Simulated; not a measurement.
# Fe3Ge (Pm-3m): notebook

Runs on Fe3Ge. Level: LDA. Tasks: single point, equation of state.

Everything below comes from runs of the program. Logs are shortened: lines on timing, memory, paths and dates and some standing lists are left out, and cuts for length are marked.

### 1 The crystal as given

Symmetry: Pm-3m, No. 221, cubic system. The conventional cell has a = 3.661 Å, b = 3.661 Å, c = 3.661 Å, α = 90.00°, β = 90.00°, γ = 90.00°. Ge (site symmetry m-3m) has 12 Fe at 2.59 Å as nearest neighbours. Around Fe (site symmetry 4/mmm) lie 4 Ge at 2.59 Å and 8 Fe at 2.59 Å.

The cell comes from a database or a generator and needn't be the stable form of this composition.

### 2 Single point, LDA, collinear spin, ferromagnetic start, 11.53 Å³/atom (volume scaled by 0.94)

Contents of input.yaml:

```yaml
crystal:
  lattice:
    - [3.5857754603, 0.0, 0.0]
    - [0.0, 3.5857754603, 0.0]
    - [0.0, 0.0, 3.5857754603]
  atoms:
    - { symbol: Ge, position: [0.0, 0.0, 0.0] }
    - { symbol: Fe, position: [0.5, 0.0, 0.5], spin: 3.0 }
    - { symbol: Fe, position: [0.5, 0.5, 0.0], spin: 3.0 }
    - { symbol: Fe, position: [0.0, 0.5, 0.5], spin: 3.0 }
hamiltonian:
  xc: lda
  pseudopotentials: { kind: paw }
magnetization:
  spin_polarized: true
kpoints:
  mp_grid: { grid: [7, 7, 7] }
scf:
  occupations: { method: fermi_dirac, width: 0.05 }
output:
  forces: true
  stress: true
  eigenvalues: true
  write_density: true
  write_potential: true
  elf: true
  volumetric_format: npy
```

Potentials or basis: built-in PAW.

The run is started by

```sh
$ dft run input.yaml --threads 2 --pin off --max-ram 5632MiB --backend cpu --events-out ev --progress --plain --runs-dir out
```

What it wrote:

```text
Warning: RAYON_NUM_THREADS=2 ignored (pool sized by the plan → 2); use --threads N
Engine: dft, x86_64-unknown-linux-gnu
Pseudopotentials: kind: paw
Pseudopotential: Ge, paw, valence charge 14, recommended cutoff 420 eV (normal), Ge.paw
Pseudopotential: Fe, paw, valence charge 16, recommended cutoff 420 eV (normal), Fe.paw
Functional definition: SPW92
  exchange = slater_x
  correlation = pw_c
Crystal: 4 atoms, lattice volume = 46.105 Å³
Basis set: ecut = 420 eV, 895 PW (Γ)
Bands: 43, of which v1, the nominal top of the filled ones, is band 31 counted from 1 (30 counted from 0)
Symmetry: 48 space group operations
Space group: Pm-3m (ITA 221), of the structure as read, at distance tolerance 3.6e-5 Å
Magnetic group: BNS 221.92 (UNI 1594), of the structure as read, at distance tolerance 3.6e-5 Å
k-points: 20 of 343
Non-local potential: Ge, projectors of the file, l = 0: 2, l = 1: 2, l = 2: 3, l = 3: 1
Non-local potential: Fe, projectors of the file, l = 0: 3, l = 1: 2, l = 2: 3, l = 3: 1
PAW form: soft (Blöchl's): semilocal exchange-correlation on the pseudo side does not see the compensation charge
PAW frozen core: Ge, regenerated for the run's functional, and the local potential with it (the file was generated under x = pbe(κ = 0.804, μ = 0.2195149727645171), c = pbe(β = 0.06672455060314922))
PAW frozen core: Fe, regenerated for the run's functional, and the local potential with it (the file was generated under x = pbe(κ = 0.804, μ = 0.2195149727645171), c = pbe(β = 0.06672455060314922))
PAW one-centre angular grid: Ge, 590 points (default); XC on 64 Gauss nodes
PAW one-centre angular grid: Fe, 590 points (default); XC on 64 Gauss nodes
Initial density: superposition of atomic densities (chi_scale 0.1, normalization cell)
Starting moments: Σ|m| = 9 μB on 3 of 4 sites
Initial wavefunctions: pseudopotential atomic-orbital guess
Functional: x = slater, c = lda
SCF iter   1: F=—  HF=-17475.665593 eV  |F-HF|=—  |Δ(HF+E_count)|=         —  Δρ=1.47e-1 (↑1.47e-1 ↓5.86e-2)  dr2=3.87e0  dr2_m=3.88e0  M=5.419 μB ∫|m|=5.636 μB  β_m=0.30  ethr=3.10e-3  ⟨swp⟩=5.6  Hψ=5725  notcnv=0  defer=6
Mixer restart at iter 1: flushing history
preconditioner: auto → Kerker (q_TF=auto, 2.866 Å⁻¹)  [metal: Δε(μ)=0.008 eV  Ē_g=14.039 eV  σ=0.050 eV  W_gap=0.04  n_scr=18 (ndim 8)  ℏωp=33.7 eV  f_vac=0.000  D(μ)=5.52/eV (n_scr^D=80)]
spin=Collinear: Kerker preconditioning applied to the charge; magnetization (m = ρ↑ − ρ↓) channel mixes plain (no charge-response kernel on spin).
SCF iter   2: F=—  HF=-17473.925921 eV  |F-HF|=—  |Δ(HF+E_count)|=    1.74e0  Δρ=4.68e-2 (↑4.68e-2 ↓3.61e-2)  dr2=5.20e-1  dr2_m=5.92e-1  M=6.168 μB ∫|m|=6.432 μB  β_m=0.38  ethr=3.10e-3  ⟨swp⟩=2.2  Hψ=2762  notcnv=0  defer=110
SCF iter   3: F=—  HF=-17475.044748 eV  |F-HF|=—  |Δ(HF+E_count)|=    1.12e0  Δρ=2.44e-2 (↑1.62e-2 ↓2.44e-2)  dr2=3.20e-1  dr2_m=1.35e-1  M=6.199 μB ∫|m|=6.486 μB  β_m=0.68  ethr=8.39e-4  ⟨swp⟩=2.0  Hψ=2029  notcnv=0  defer=110
SCF iter   4: F=—  HF=-17476.060328 eV  |F-HF|=—  |Δ(HF+E_count)|=    1.02e0  Δρ=7.80e-3 (↑7.80e-3 ↓5.70e-3)  dr2=1.52e-1  dr2_m=1.40e-3  M=6.117 μB ∫|m|=6.413 μB  β_m=0.84  ethr=5.16e-4  ⟨swp⟩=3.1  Hψ=3031  notcnv=0  defer=110
SCF iter   5: F=—  HF=-17476.019974 eV  |F-HF|=—  |Δ(HF+E_count)|=         —  Δρ=2.57e-3 (↑2.57e-3 ↓2.25e-3)  dr2=1.67e-2  dr2_m=6.48e-5  M=6.109 μB ∫|m|=6.403 μB  β_m=0.84  ethr=2.46e-4  ⟨swp⟩=2.1  Hψ=3161  notcnv=0  defer=111
Mixer restart at iter 5: flushing history
SCF iter   6: F=—  HF=-17476.017140 eV  |F-HF|=—  |Δ(HF+E_count)|=   2.83e-3  Δρ=5.17e-3 (↑5.17e-3 ↓2.39e-3)  dr2=1.38e-2  dr2_m=1.11e-3  M=6.079 μB ∫|m|=6.367 μB  β_m=0.67  ethr=2.70e-5  ⟨swp⟩=2.0  Hψ=3052  notcnv=0  defer=111
SCF iter   7: F=—  HF=-17476.012703 eV  |F-HF|=—  |Δ(HF+E_count)|=   4.44e-3  Δρ=7.93e-4 (↑7.93e-4 ↓7.59e-4)  dr2=1.47e-3  dr2_m=6.16e-6  M=6.097 μB ∫|m|=6.387 μB  β_m=0.84  ethr=2.23e-5  ⟨swp⟩=2.0  Hψ=2846  notcnv=0  defer=111
SCF iter   8: F=—  HF=-17476.013351 eV  |F-HF|=—  |Δ(HF+E_count)|=   6.48e-4  Δρ=8.94e-4 (↑8.94e-4 ↓5.46e-4)  dr2=6.33e-4  dr2_m=1.54e-5  M=6.096 μB ∫|m|=6.386 μB  β_m=0.70  ethr=2.37e-6  ⟨swp⟩=2.0  Hψ=2253  notcnv=0  defer=111
SCF iter   9: F=—  HF=-17476.013302 eV  |F-HF|=—  |Δ(HF+E_count)|=   4.95e-5  Δρ=1.93e-4 (↑1.80e-4 ↓1.93e-4)  dr2=2.70e-5  dr2_m=6.64e-6  M=6.100 μB ∫|m|=6.391 μB  β_m=0.84  ethr=1.02e-6  ⟨swp⟩=2.0  Hψ=2489  notcnv=0  defer=111
SCF iter  10: F=—  HF=-17476.013307 eV  |F-HF|=—  |Δ(HF+E_count)|=   5.36e-6  Δρ=6.85e-5 (↑6.85e-5 ↓3.88e-5)  dr2=2.15e-6  dr2_m=5.00e-7  M=6.101 μB ∫|m|=6.392 μB  β_m=0.92  ethr=4.35e-8  ⟨swp⟩=2.0  Hψ=2497  notcnv=0  defer=111
SCF iter  11: F=—  HF=-17476.013307 eV  |F-HF|=—  |Δ(HF+E_count)|=   9.38e-8  Δρ=1.51e-5 (↑1.51e-5 ↓7.62e-6)  dr2=1.97e-7  dr2_m=1.02e-8  M=6.101 μB ∫|m|=6.392 μB  β_m=0.96  ethr=3.47e-9  ⟨swp⟩=2.3  Hψ=2460  notcnv=0  defer=111
SCF iter  12: F=-17476.013307 eV  HF=-17476.013307 eV  |F-HF|=8.08e-9  |Δ(HF+E_count)|=   3.77e-8  Δρ=3.79e-6 (↑3.79e-6 ↓2.46e-6)  dr2=8.79e-9  dr2_m=7.44e-10  M=6.101 μB ∫|m|=6.392 μB  ethr=1.61e-10  ⟨swp⟩=10.6  Hψ=10412  notcnv=0
SCF 1 converged in 12 iterations: F = -17476.013307 eV  dr2 = 8.79e-9
SCF converged after 12 iterations
Magnetization: 6.1005 μB (34.0503 up, 27.9497 down)
Absolute magnetization: 6.3940 μB (∫|ρ↑−ρ↓|, with the PAW one-centre terms)
Spin contamination: 0.0735 ħ² per cell (⟨S²⟩ above its minimum at these occupations)
Per-site moments (μB) at R_I (Å): [(-0.08445044835576122, 1.0459045343135582), (2.0538425234976674, 1.0459045343135582), (2.0538425234976683, 1.0459045343135582), (2.0538425234976683, 1.0459045343135582)]
Free energy (F): -17476.013307 eV
Harris-Foulkes:  -17476.013307 eV  (|F-HF|=8.08e-9)
Internal energy: -17475.982484 eV  (E = F + TS)
E sigma→0 (E₀):  -17475.997895 eV
Entropy (-TS):   -0.030823 eV (-7.706 meV/atom)
Fermi energy:    18.654384 eV
--- Per-component energies (eV) ---
  E_band       = -650.409759
  E_kinetic    = 1173.549079
  E_local      = -8012.940863  (includes V_loc(G=0)·N_el)
  E_nonlocal   = 1092.467679
  E_hartree    = 3419.109414
  E_xc         = -429.643631
  E_vxc        = -523.985485  (∫ρ·V_xc dr)
  E_paw        = -5861.213604  (= ΣΔE_a)
  E_vpaw       = -1217.726546  (= ΣTr[D̂ρ^β])
  E_aug_tail   = 0.002644  (compensation charges beyond the density's cutoff)
  E_ewald      = -8860.426135
  E_core_change = 3.112933  (= ΣΔE_core)
  E_smearing   = -0.030823  (= −TS)
  E_closure    = -0.000000  (closes the sum)
  Σ components = -17476.013307   (vs F -17476.013307, Δ=0.00e0)
--- Forces (eV/Å), atoms counted from 1 ---
  atom   1  Ge    -0.00000000     0.00000000     0.00000000
  atom   2  Fe     0.00000000    -0.00000000     0.00000000
  atom   3  Fe    -0.00000000     0.00000000    -0.00000000
  atom   4  Fe     0.00000000    -0.00000000     0.00000000
  max |Σ_I F_I| component: 6.92e-29 eV/Å
--- Stress (GPa, compression-positive) ---
       -8.210470       0.000000       0.000000
       -0.000000      -8.210470       0.000000
        0.000000       0.000000      -8.210470
  P = ⅓ Tr σ = -8.2105 GPa (-82.105 kbar)
--- Band table (eV; the first three rows and the last of 40) ---
  k-point 0 ↑: bands = ["-68.8092", "-68.7365", "-68.7365", "-35.3556", "-35.3556", "-35.3556", "-35.1996", "-35.1996", "-35.1996", "-35.0782", "-35.0782", "-35.0782", "-6.1735", "-6.1735", "-6.1655", "-6.1655", "-6.1655", "6.0806", "12.9017", "14.2450", "14.2450", "14.5601", "14.5601", "14.5601", "16.7255", "16.7255", "16.7255", "17.4653", "17.4653", "17.4653", "17.5614", "17.5614", "18.2601", "18.6134", "18.6134", "18.6134", "22.2522", "25.8106", "25.8106", "28.5141", "28.5141", "28.5141", "31.8737"]
  k-point 1 ↑: bands = ["-68.8060", "-68.7396", "-68.7364", "-35.3478", "-35.3478", "-35.3434", "-35.2020", "-35.2020", "-35.2004", "-35.0923", "-35.0837", "-35.0837", "-6.1724", "-6.1690", "-6.1653", "-6.1650", "-6.1650", "6.3046", "12.9771", "13.8989", "14.4162", "14.5350", "14.5350", "14.6239", "16.3103", "16.3103", "16.6461", "16.8042", "17.5202", "17.5583", "17.6618", "17.6618", "18.1420", "18.6137", "19.0426", "19.0426", "22.8198", "25.7586", "26.3583", "28.0878", "28.0878", "28.1578", "31.1541"]
  k-point 2 ↑: bands = ["-68.7973", "-68.7482", "-68.7364", "-35.3277", "-35.3277", "-35.3092", "-35.2095", "-35.2095", "-35.2021", "-35.1308", "-35.0964", "-35.0964", "-6.1701", "-6.1648", "-6.1639", "-6.1639", "-6.1589", "6.9301", "12.3381", "13.6405", "14.4280", "14.4280", "14.7891", "14.8739", "16.0303", "16.0303", "16.3246", "16.4459", "17.1901", "17.4020", "17.4020", "17.5052", "17.8476", "18.6144", "20.3012", "20.3012", "23.0926", "25.6192", "26.5024", "26.5169", "26.5169", "29.6321", "29.9745"]
  k-point 19 ↓: bands = ["-66.4800", "-66.4761", "-66.4761", "-33.1763", "-33.1664", "-33.1664", "-33.1618", "-32.9194", "-32.9194", "-32.9171", "-32.8041", "-32.8041", "-6.1905", "-6.1905", "-6.1904", "-6.1591", "-6.1591", "9.2476", "13.9872", "14.5490", "14.5490", "15.5696", "15.5696", "15.8252", "17.6428", "17.6428", "17.7757", "17.9411", "18.8703", "18.8703", "19.1207", "19.1710", "19.1710", "20.2775", "20.2775", "20.2827", "20.9381", "24.5828", "24.5828", "25.2345", "34.0461", "34.0461", "34.2968"]
```

Wall time 2.1 s (2 threads of Intel Xeon 6975P-C (Granite Rapids), shared host); peak memory 0.44 GiB.

Results:

```
Free energy            : -17476.0133 eV
Pressure               : -8.2 GPa
Band gap on the k mesh : none (metal or under the smearing width)
Net moment             : 6.10 μB per cell
Absolute moment        : 6.39 μB per cell
Site moments           : Ge -0.08; Fe +2.05 μB
```

Caveat: the PAW data sets come from PBE, with cores solved anew for the run's functional, which leaves a small shift of forces and pressure.

### 3 Single point, LDA, collinear spin, ferromagnetic start, 11.77 Å³/atom (volume scaled by 0.96)

Changes to input.yaml since step 2:

```diff
@@ -2,5 +2,5 @@
   lattice:
-    - [3.5857754603, 0.0, 0.0]
-    - [0.0, 3.5857754603, 0.0]
-    - [0.0, 0.0, 3.5857754603]
+    - [3.6110282322, 0.0, 0.0]
+    - [0.0, 3.6110282322, 0.0]
+    - [0.0, 0.0, 3.6110282322]
   atoms:
```

Potentials or basis: built-in PAW.

The run is started by

```sh
$ dft run input.yaml --threads 2 --pin off --max-ram 5632MiB --backend cpu --events-out ev --progress --plain --runs-dir out
```

It took 2.4 s on 2 threads of Intel Xeon 6975P-C (Granite Rapids), shared host; peak memory 0.44 GiB.

The run converged. Its results:

| Quantity | Value |
| --- | --- |
| Free energy | -17475.9514 eV |
| Pressure | -12.0 GPa |
| Band gap on the k mesh | none (metal or under the smearing width) |
| Net moment | 6.18 μB per cell |
| Absolute moment | 6.50 μB per cell |
| Site moments | Ge -0.09; Fe +2.09 μB |

Caveat: the PAW data sets come from PBE, with cores solved anew for the run's functional, which leaves a small shift of forces and pressure.

### 4 Single point, LDA, collinear spin, ferromagnetic start, 12.02 Å³/atom (volume scaled by 0.98)

Changes to input.yaml since step 3:

```diff
@@ -2,5 +2,5 @@
   lattice:
-    - [3.6110282322, 0.0, 0.0]
-    - [0.0, 3.6110282322, 0.0]
-    - [0.0, 0.0, 3.6110282322]
+    - [3.6359326622, 0.0, 0.0]
+    - [0.0, 3.6359326622, 0.0]
+    - [0.0, 0.0, 3.6359326622]
   atoms:
@@ -23,5 +23 @@
   eigenvalues: true
-  write_density: true
-  write_potential: true
-  elf: true
-  volumetric_format: npy
```

The run is started by

```sh
$ dft run input.yaml --threads 2 --pin off --max-ram 5632MiB --backend cpu --events-out ev --progress --plain --runs-dir out
```

Wall time 2.1 s (2 threads of Intel Xeon 6975P-C (Granite Rapids), shared host); peak memory 0.44 GiB.

The run converged. Its results:

* Free energy: -17475.8674 eV
* Pressure: -15.4 GPa
* Band gap on the k mesh: none (metal or under the smearing width)
* Net moment: 6.23 μB per cell
* Absolute moment: 6.58 μB per cell
* Site moments: Ge -0.10; Fe +2.11 μB

Caveat: the PAW data sets come from PBE, with cores solved anew for the run's functional, which leaves a small shift of forces and pressure.

### 5 Single point, LDA, collinear spin, ferromagnetic start, 12.26 Å³/atom

Changes to input.yaml since step 4:

```diff
@@ -2,5 +2,5 @@
   lattice:
-    - [3.6359326622, 0.0, 0.0]
-    - [0.0, 3.6359326622, 0.0]
-    - [0.0, 0.0, 3.6359326622]
+    - [3.66050052, 0.0, 0.0]
+    - [0.0, 3.66050052, 0.0]
+    - [0.0, 0.0, 3.66050052]
   atoms:
@@ -23 +23,5 @@
   eigenvalues: true
+  write_density: true
+  write_potential: true
+  elf: true
+  volumetric_format: npy
```

The run is started by

```sh
$ dft run input.yaml --threads 2 --pin off --max-ram 5632MiB --backend cpu --events-out ev --progress --plain --runs-dir out
```

Wall time 2.5 s (2 threads of Intel Xeon 6975P-C (Granite Rapids), shared host); peak memory 0.44 GiB.

It converged, with:

- Free energy: -17475.7637 eV
- Pressure: -18.4 GPa
- Band gap on the k mesh: none (metal or under the smearing width)
- Net moment: 6.28 μB per cell
- Absolute moment: 6.65 μB per cell
- Site moments: Ge -0.10; Fe +2.13 μB

Caveat: the PAW data sets come from PBE, with cores solved anew for the run's functional, which leaves a small shift of forces and pressure.

### 6 Single point, LDA, collinear spin, ferromagnetic start, 12.51 Å³/atom (volume scaled by 1.02)

Changes to input.yaml since step 5:

```diff
@@ -2,5 +2,5 @@
   lattice:
-    - [3.66050052, 0.0, 0.0]
-    - [0.0, 3.66050052, 0.0]
-    - [0.0, 0.0, 3.66050052]
+    - [3.6847429518, 0.0, 0.0]
+    - [0.0, 3.6847429518, 0.0]
+    - [0.0, 0.0, 3.6847429518]
   atoms:
@@ -23,5 +23 @@
   eigenvalues: true
-  write_density: true
-  write_potential: true
-  elf: true
-  volumetric_format: npy
```

Potentials or basis: built-in PAW.

The run is started by

```sh
$ dft run input.yaml --threads 2 --pin off --max-ram 5632MiB --backend cpu --events-out ev --progress --plain --runs-dir out
```

Run time: 2.1 s. Hardware: 2 threads of Intel Xeon 6975P-C (Granite Rapids), shared host; peak memory 0.45 GiB.

The run converged. Its results:

```yaml
Free_energy: -17475.6427 eV
Pressure: -21.0 GPa
Band_gap_on_the_k_mesh: none (metal or under the smearing width)
Net_moment: 6.34 μB per cell
Absolute_moment: 6.73 μB per cell
Site_moments: Ge -0.11; Fe +2.16 μB
```

Caveat: the PAW data sets come from PBE, with cores solved anew for the run's functional, which leaves a small shift of forces and pressure.

### 7 Single point, LDA, collinear spin, ferromagnetic start, 12.75 Å³/atom (volume scaled by 1.04)

Changes to input.yaml since step 6:

```diff
@@ -2,5 +2,5 @@
   lattice:
-    - [3.6847429518, 0.0, 0.0]
-    - [0.0, 3.6847429518, 0.0]
-    - [0.0, 0.0, 3.6847429518]
+    - [3.7086705245, 0.0, 0.0]
+    - [0.0, 3.7086705245, 0.0]
+    - [0.0, 0.0, 3.7086705245]
   atoms:
```

The run is started by

```sh
$ dft run input.yaml --threads 2 --pin off --max-ram 5632MiB --backend cpu --events-out ev --progress --plain --runs-dir out
```

It took 2.2 s on 2 threads of Intel Xeon 6975P-C (Granite Rapids), shared host; peak memory 0.45 GiB.

The run converged. Its results:

| Quantity | Value |
| --- | --- |
| Free energy | -17475.5071 eV |
| Pressure | -23.2 GPa |
| Band gap on the k mesh | none (metal or under the smearing width) |
| Net moment | 6.41 μB per cell |
| Absolute moment | 6.83 μB per cell |
| Site moments | Ge -0.11; Fe +2.19 μB |

Caveat: the PAW data sets come from PBE, with cores solved anew for the run's functional, which leaves a small shift of forces and pressure.

### 8 Single point, LDA, collinear spin, ferromagnetic start, 13.00 Å³/atom (volume scaled by 1.06)

Changes to input.yaml since step 7:

```diff
@@ -2,5 +2,5 @@
   lattice:
-    - [3.7086705245, 0.0, 0.0]
-    - [0.0, 3.7086705245, 0.0]
-    - [0.0, 0.0, 3.7086705245]
+    - [3.7322932667, 0.0, 0.0]
+    - [0.0, 3.7322932667, 0.0]
+    - [0.0, 0.0, 3.7322932667]
   atoms:
```

The run is started by

```sh
$ dft run input.yaml --threads 2 --pin off --max-ram 5632MiB --backend cpu --events-out ev --progress --plain --runs-dir out
```

It took 2.2 s on 2 threads of Intel Xeon 6975P-C (Granite Rapids), shared host; peak memory 0.44 GiB.

The run converged. Its results:

| Property | Result |
| --- | --- |
| Free energy | -17475.3595 eV |
| Pressure | -24.9 GPa |
| Band gap on the k mesh | none (metal or under the smearing width) |
| Net moment | 6.53 μB per cell |
| Absolute moment | 6.96 μB per cell |
| Site moments | Ge -0.11; Fe +2.23 μB |

Caveat: the PAW data sets come from PBE, with cores solved anew for the run's functional, which leaves a small shift of forces and pressure.

### 9 Equation of state, LDA, collinear spin, ferromagnetic start

Potentials or basis: built-in PAW.

This step only gathers the single runs of the series.

Results:

* Equilibrium volume: 11.12 Å³/atom (rough: see the caveat)
* Bulk modulus: 244 GPa (rough)

Energy against volume, from the lowest point:
```csv
volume (Å³/atom),energy (meV/atom)
11.526,0.00
11.772,15.48
12.017,36.49
12.262,62.39
12.507,92.65
12.752,126.56
12.998,163.46
```

Caveat: the minimum lies near or beyond the end of the volumes run.
